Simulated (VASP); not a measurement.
The system is BaSn3.

```
Ba Sn
1.0
     7.22790    0.00000    0.00000
    -3.61395    6.25955    0.00000
     0.00000    0.00000    5.46900
Ba Sn
2 6
Cartesian
  0.0000 4.1730 1.3673
  3.6140 2.0865 4.1018
  2.0886 5.3789 4.1018
  3.6139 4.4982 1.3673
  -2.0886 5.3789 4.1018
  1.5254 0.8807 1.3673
  0.0000 1.7614 4.1018
  5.7025 0.8807 1.3673
```

```yaml
Program: VASP 6.6.1
Task: relaxation of cell and atoms
Functional: PBE
Potentials_or_basis: VASP PAW PBE potentials, release 64 (Ba_sv, Sn)
Cutoff: 300 eV
k_mesh: 3 × 3 × 4
Occupations: methfessel-paxton, width 0.1 eV
Spin: no spin polarisation
```

At the start: pressure 2.1 GPa; volume 30.93 Å³/atom.

Q: How do energy, volume and symmetry change on relaxing?

A: Over 11 steps the energy falls by 21.3 meV/atom and the volume is 32.37 Å³/atom (+4.7 %); space group P6_3/mmc (No. 194, to 0.05 Å).

Step by step:
| step | energy change (eV) | largest force (eV/Å) | pressure (GPa) | volume (Å³) |
| --- | --- | --- | --- | --- |
| 1 | 0.0000 | 0.4574 | 2.14 | 247.44 |
| 2 | -0.1357 | 0.0812 | -0.80 | 262.46 |
| 3 | -0.1390 | 0.0232 | -0.43 | 260.17 |
| 4 | -0.1635 | 0.0361 | -0.10 | 258.18 |
| 5 | -0.1671 | 0.0571 | 0.06 | 257.33 |
| 6 | -0.1672 | 0.0599 | 0.09 | 257.21 |
| 7 | -0.1685 | 0.0510 | 0.04 | 257.82 |
| 8 | -0.1697 | 0.0231 | -0.09 | 259.66 |
| 9 | -0.1698 | 0.0294 | -0.06 | 259.25 |
| 10 | -0.1701 | 0.0145 | 0.05 | 258.82 |
| 11 | -0.1701 | 0.0007 | 0.01 | 258.95 |

Final structure:
```yaml
crystal:
  lattice:
    - [7.47263, 0.00000, 0.00000]
    - [-3.73632, 6.47149, 0.00000]
    - [0.00000, 0.00000, 5.35479]
  atoms:
    - { symbol: Ba, position: [0.33333, 0.66667, 0.25000] }
    - { symbol: Ba, position: [0.66667, 0.33333, 0.75000] }
    - { symbol: Sn, position: [0.71742, 0.85871, 0.75000] }
    - { symbol: Sn, position: [0.85871, 0.71742, 0.25000] }
    - { symbol: Sn, position: [0.14129, 0.85871, 0.75000] }
    - { symbol: Sn, position: [0.28258, 0.14129, 0.25000] }
    - { symbol: Sn, position: [0.14129, 0.28258, 0.75000] }
    - { symbol: Sn, position: [0.85871, 0.14129, 0.25000] }
```

The PBE cell relaxation behind this (8 atoms in its input) took 2.9 min on 2 MPI ranks of Intel Xeon Platinum 8375C (Ice Lake). Launch command: `mpirun -np 2 vasp_std > vasp.out`. The host was shared, so the time is rough.
